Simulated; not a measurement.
## SiO2: one atom moved over a plane

Theory: DFT r2SCAN, scalar-relativistic, plane waves, PAW. Settings: plane waves to 500 eV, k-mesh 6×6×8 (Γ-centred), Gaussian smearing 0.05 eV. No spin polarisation. Energies are free energies at this smearing, counted from the undisturbed cell; pressure is positive in compression.

Reference structure (relaxed at this level; this rutile-type form isn't the usual structure):

```
Si O
1.0
     4.18541    0.00000    0.00000
     0.00000    4.18541    0.00000
     0.00000    0.00000    2.66874
Si O
2 4
Cartesian
  2.0927 2.0927 1.3344
  0.0000 0.0000 0.0000
  2.9042 2.9042 0.0000
  0.8115 3.3739 1.3344
  1.2812 1.2812 0.0000
  3.3739 0.8115 1.3344
```

Atom 1 (Si) is moved by p along (1.000, 0.000, 0.000) and q along (0.000, 0.000, 1.000) (Å), all else fixed. Points are written (p, q).

Energy above the undisturbed cell in eV/cell (a dash: not computed):

```
 p \ q  -0.450  -0.225  0.000  0.225  0.450
-0.450    7.86    4.03   3.01   4.03   7.86
-0.225    4.16    1.54      ?   1.54   4.16
 0.000       ?    0.62   0.00   0.62      ?
 0.225    4.16    1.54      ?   1.54   4.16
 0.450    7.86    4.03   3.01   4.03   7.86
```

(1) Fill in the withheld energies.

Results:

(1) (-0.225, 0.000): 0.80; (0.000, -0.450): 2.73; (0.000, 0.450): 2.73; (0.225, 0.000): 0.80.

Time and hardware: 9 of the runs behind this (r2SCAN single point; inputs of 6 atoms) took 4.7 to 26 s of wall time each (median 18 s), on 2 threads of Intel Xeon Platinum 8259CL (Skylake/Cascade Lake) or virtual AMD Turin (Zen 5). The hosts were shared with other jobs. The program was a development build.
